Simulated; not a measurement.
NaF with Te replacing F: Gradients around a point defect

Defect: Te replacing F, cell charge -1, 54 atoms; a supercell of NaF (rock salt type, Fm-3m) built from a Materials Project structure (computed, not necessarily an observed phase), with the ions relaxed around the defect (PBE).

Space group Fm-3m (No. 225); a = 13.7154 Å.

| site | Wyckoff | site symmetry | x | y | z |
| --- | --- | --- | --- | --- | --- |
| Na1 | 32f | .3m | 0.3350 | 0.8350 | 0.8350 |
| Na2 | 24e | 4m.m | 0.5000 | 0.0000 | 0.8102 |
| Na6 | 48h | m.m2 | 0.8340 | 0.1660 | 0.0000 |
| Na27 | 4a | m-3m | 0.0000 | 0.5000 | 0.5000 |
| Te | 4b | m-3m | 0.5000 | 0.0000 | 0.0000 |
| F29 | 48i | m.m2 | 0.6743 | 0.1743 | 0.0000 |
| F32 | 32f | .3m | 0.8339 | 0.1661 | 0.1661 |
| F42 | 24e | 4m.m | 0.0000 | 0.5000 | 0.3422 |

One atom of each set is listed; the run and its k-mesh use a cell of 54 atoms with edges of 9.70, 9.70, 9.70 Å.

All values are calculated (DFT, PBE, plane waves and PAW, scalar-relativistic, 420 eV cutoff, Γ-centred 3×3×3 k-points, Fermi–Dirac smearing 0.01 eV, cell charge -1), not measured.

C_Q = eQV_zz/h, which is 24.18 MHz for Q = 1 b and V_zz = 10²¹ V/m²; η = (V_xx − V_yy)/V_zz.

Moments used: Q(23Na) = 104.0 mb. A dash for C_Q marks nuclei without such a moment.

Q: List the sites by distance from the defect with their parameters.

A: The run is not spin-polarised.

```tsv
site	atoms alike	distance (Å)	to the next image (Å)	V_zz (10²¹ V/m²)	η	C_Q (MHz)
Te	1	0.00	9.70	0.00	–	–
Na2	6	2.60	8.07	-2.38	0.00	-5.97
F29	12	3.38	6.32	-2.40	0.47	–
Na1	8	3.92	6.88	0.15	0.00	0.382
F42	6	4.69	7.19	-0.96	0.00	–
Na6	12	5.12	5.12	-0.66	0.34	-1.65
F32	8	5.60	5.60	0.37	0.00	–
Na27	1	6.86	6.86	0.00	–	0
```

In the pure host every site is cubic and has no gradient, so all of these come from the defect and its images.

The impurity has 6 Na at 2.60 Å.

The defect repeats with the cell of 54 atoms, so it feels its images. Na6, F32 and Na27 lie about as near to a second image as to the first, so V_zz and η there (zeros too) aren't those beside a lone defect. The relaxation keeps the site symmetry m-3m of the start, so the impurity can't leave its site; a start off the site could end lower. A uniform background compensates the cell's charge. Without spin–orbit coupling the gradients at and beside Te can be off by some per cent, at some sites by more. The cell keeps the host's lattice, and with the defect in it the PBE pressure is 8 GPa (in a charged cell this depends on the convention for the mean potential).

Cost: the run behind this (54 atoms in its input) took 1.9 min of wall time on one thread of AMD EPYC 9R45 (Zen 5). Launch command: `dft run input.yaml --threads 1 --pin off --max-ram 3072MiB --backend cpu --events-out ev --progress --plain --runs-dir out`. The machine was shared, so the time is rough. The program was a development build.
